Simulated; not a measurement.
# Strain response of MnN

These are results of DFT PBEsol, scalar-relativistic, plane waves, PAW, not measurements. Settings: 420 eV cutoff, 14×14×10 k-mesh, Gaussian smearing of 0.10 eV, no spin polarisation.

Reference structure (relaxed):

```
Mn N
1.0
     2.10117    2.10117    0.00000
    -2.10117    2.10117    0.00000
     0.00000    0.00000    4.20235
Mn N
2 2
Cartesian
  0.0000 0.0000 0.0000
  0.0000 2.1012 2.1012
  1.0506 1.0506 3.1518
  -1.0506 1.0506 1.0506
```

Deformation: biaxial strain in the a-b plane, with the length and tilt of c and the atoms relaxed, all within the symmetry that the strain leaves. Energies are extrapolated to zero smearing.

| strain (%) | ΔE (meV/atom) | a (Å) | b (Å) | c (Å) |
| --- | --- | --- | --- | --- |
| -2.0 | 4.8 | 2.912 | 2.912 | 4.335 |
| -1.0 | 1.3 | 2.942 | 2.942 | 4.267 |
| +0.0 | 0.0 | 2.972 | 2.972 | 4.202 |
| +1.0 | 1.4 | 3.001 | 3.001 | 4.141 |
| +2.0 | 5.8 | 3.031 | 3.031 | 4.083 |

(1) What stiffness (1/V) d²E/dε² at zero strain does a cubic fit over all points give?

(2) How does the free axis c answer a small strain?

Answers

(1) A cubic fit gives (1/V) d²E/dε² = 461 GPa at zero strain (twice the biaxial modulus).

(2) Between the innermost points its strain is -1.49 times the applied one.

1 further run of this set didn't finish or converge.

Wall times with 4 atoms in the input, where recorded: PBEsol single point, 9.6 s; PBEsol cell relaxation (4 runs), 2.4 to 3.1 min each. They ran on one thread (processor not recorded). The times give a sense of scale, and aren't a controlled comparison. The program was a development build.
